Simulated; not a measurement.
# Calculated 14N nuclear quadrupole resonance for SiH7N2F5

Cell: a computed structure from the Materials Project (it need not be an observed phase), taken as it stands.

```cif
data_SiH7N2F5
_symmetry_space_group_name_H-M 'Pc'
_symmetry_Int_Tables_number 7
_cell_length_a 6.3115
_cell_length_b 7.2594
_cell_length_c 8.8040
_cell_angle_alpha 90.000
_cell_angle_beta 134.210
_cell_angle_gamma 90.000
loop_
_atom_site_label
_atom_site_type_symbol
_atom_site_symmetry_multiplicity
_atom_site_Wyckoff_symbol
_atom_site_fract_x
_atom_site_fract_y
_atom_site_fract_z
Si Si 2 a 0.4992 0.2719 0.7479
H3 H 2 a 0.0956 0.9151 0.8761
H4 H 2 a 0.8877 0.9202 0.6140
H5 H 2 a 0.8418 0.9186 0.2246
H6 H 2 a 0.1484 0.9172 0.2708
H11 H 2 a 0.2493 0.5746 0.6101
H12 H 2 a 0.5347 0.5891 0.8684
H13 H 2 a 0.5854 0.5929 0.7063
N17 N 2 a 0.9952 0.0000 0.7472
N19 N 2 a 0.4651 0.5337 0.7322
F21 F 2 a 0.5309 0.0376 0.7622
F23 F 2 a 0.8778 0.2925 0.9454
F24 F 2 a 0.1207 0.2540 0.5496
F25 F 2 a 0.4822 0.2707 0.9343
F26 F 2 a 0.5160 0.2761 0.5609
```

One atom of each set is listed.

All values are calculated (DFT, PBE, plane waves and PAW, scalar-relativistic, 420 eV cutoff, Γ-centred 5×3×4 k-points, Fermi–Dirac smearing 0.02 eV), not measured.

14N: I = 1, Q = 20.44 mb (year-2017 value). Static lattice, zero field.

Sites with a gradient: N17 (2 atoms; 4 H at 1.03 Å); N19 (2 atoms; 3 H at 1.03 Å, 1 Si at 1.91 Å).

(1) The simulated spectrum has lines at 0.0403, 0.0552, 0.0955, 0.112, 1.18, 1.29 MHz. Sort them into the sets that belong together, and say which site each set most likely comes from.

Results:

(1) For I = 1 the lines are ν± = (3/4)|C_Q|(1 ± η/3) and ν₀ = |C_Q|η/2. N17: 0.0403, 0.0552, 0.0955 MHz (|C_Q| = 0.100 MHz, η = 0.80). N19: 0.112, 1.18, 1.29 MHz (|C_Q| = 1.65 MHz, η = 0.14).

The sites follow from the calculation. Like point charges on the first shell alone (each adding as 1/d³) would give the same order.

The run behind this (30 atoms in its input) took 75 s on one thread of Arm Neoverse V2. Command: `dft run input.yaml --threads 1 --pin off --max-ram 2560MiB --backend cpu --events-out ev --progress --plain --runs-dir out`. The host was shared with other jobs. The program was a development build.
